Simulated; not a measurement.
Crystal: EuGe3Ir.

```
Ir Eu Ge
1.0
    -2.23615    2.23615    5.06737
     2.23615   -2.23615    5.06737
     2.23615    2.23615   -5.06737
Ir Eu Ge
1 1 3
Cartesian
  0.0000 0.0000 3.5240
  0.0000 0.0000 0.0036
  0.0000 0.0000 5.9226
  0.0000 2.2362 2.4838
  2.2362 0.0000 2.4838
```

The cell is a database's computed one.

Alike in all runs: program unnamed; functional PBE; potentials or basis built-in PAW; cutoff 420 eV (not typed: the program's choice for these potentials); k mesh 8 × 8 × 8; occupations fermi-dirac, width 0.05 eV.

Starts and where they ended:

| start | free energy over the lowest (meV/atom) | net moment (μB) | site or absolute moments (μB) | gap |
| --- | --- | --- | --- | --- |
| collinear spin, random start of up to 3.5 μB | 0.0 | -6.75 | Ir +0.03; Eu -6.70; Ge +0.01 | none (metal or under the smearing width) |
| collinear spin, ferrimagnetic start of up to 3.5 μB | 0.0 | -6.75 | Ir +0.03; Eu -6.70; Ge +0.01 | none (metal or under the smearing width) |
| collinear spin, antiferromagnetic start of up to 7 μB | 0.0 | -6.75 | Ir +0.03; Eu -6.70; Ge +0.01 | none (metal or under the smearing width) |
| no spin polarisation | 1374.5 | - | - | none (metal or under the smearing width) |
| collinear spin, ferromagnetic start of up to 7 μB | 0.0 | 6.75 | Ir -0.03; Eu +6.70; Ge -0.01 | none (metal or under the smearing width) |

Allowing spin polarisation gains 1374 meV/atom. A still lower state may exist.

Caveats: without U or exact exchange the f levels are misplaced, which can close gaps and shift moments and volumes.

Cost: 5 timed runs behind this (PBE single point; inputs of 5 atoms) needed 14 to 37 s of wall time each (median 15 s), on 2 threads of AMD EPYC 9R45 (Zen 5). Launch command: `dft run input.yaml --threads 2 --pin off --max-ram 5632MiB --backend cpu --events-out ev --progress --plain --runs-dir out`. The hosts were shared, so the times are rough. The program was a development build.
